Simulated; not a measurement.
# CuCl on a mismatched substrate

Theory: DFT PBE, scalar-relativistic, plane waves, PAW. Settings: 420 eV cutoff, 12×12×6 k-mesh, Gaussian smearing of 0.02 eV, no spin polarisation.

Reference structure (relaxed):

```xyz
4
Lattice="3.8182 0.0000 0.0000 -1.9091 3.3066 0.0000 0.0000 0.0000 6.3236" Properties=species:S:1:pos:R:3 pbc="T T T"
Cu    1.9091    1.1022    5.5139
Cu    0.0000    2.2044    2.3521
Cl    1.9091    1.1022    3.1811
Cl    0.0000    2.2044    0.0193
```

The a-b plane is strained alike in both directions, as on a substrate, while c and the atoms relax within the symmetry that the strain leaves. Stress is positive in compression; energies are free energies at the smearing used, per atom.

```tsv
strain (%)	c (Å)	σ in plane (GPa)	ΔE (meV/atom)
-4.5	6.6344	2.47	14.58
-3.0	6.5258	1.72	6.69
-1.5	6.4187	0.93	1.75
+0.0	6.3236	0.00	0.00
+1.5	6.2326	-0.99	1.82
+3.0	6.1527	-2.03	7.47
+4.5	6.0778	-3.02	16.95
```

**Question.** Get the biaxial modulus twice, from the stresses and from the energies of the innermost pair.

**Answer.** From stress: M = −Δσ/Δε = (0.93 − (-0.99)) / 0.030 = 64 GPa. Two in-plane directions each store σε/2, so the energy density is Mε²: M = (mean ΔE)/(V ε²) = 1.78 meV / (19.959 Å³ × 0.015²) × 0.16022 GPa Å³/meV = 64 GPa. The two agree.

**Question.** How well does Mε², with M from the stresses, predict the outermost points?

**Answer.** 16.1 meV predicted against 14.6 computed at -4.5 %; 16.1 meV predicted against 17.0 computed at +4.5 %. Stretching costs more than compression here, the less common case.

**Question.** How does c respond, and up to what thickness can a film with 1 % or 2 % misfit stay coherent on a thick substrate?

**Answer.** c answers with ε_c = −0.98 ε. In an isotropic solid that ratio is 2ν/(1 − ν), so ν = r/(2 + r) = 0.33. A film of thickness h stores Mε²h per area, 6.4 mJ/m² per nm at 1 %. The Matthews–Blakeslee balance for pure edge misfit dislocations, h = b/(8πf(1 + ν)) × (ln(h/b) + 1), with b taken as the in-plane vector a = 3.82 Å, solved by iteration, gives 3.8 nm at f = 1 % and 1.2 nm at 2 %. This is an isotropic estimate in which the moduli cancel; the real Burgers vector, glide system, anisotropy and slow kinetics can shift it by a factor of a few, mostly upward.

This wurtzite form isn't the usual stable structure of the compound.

Cost: 14 of the runs behind this (inputs of 4 atoms) took 14 s to 2.3 min of wall time each (median 24 s), on one thread of Arm Neoverse V2 (where recorded). For example: PBE single point, 14 s; PBE cell relaxation (6 runs), 84 s to 2.3 min each. The times give a sense of scale, and aren't a controlled comparison. Some hosts were shared, so the times are rough. The program was a development build.
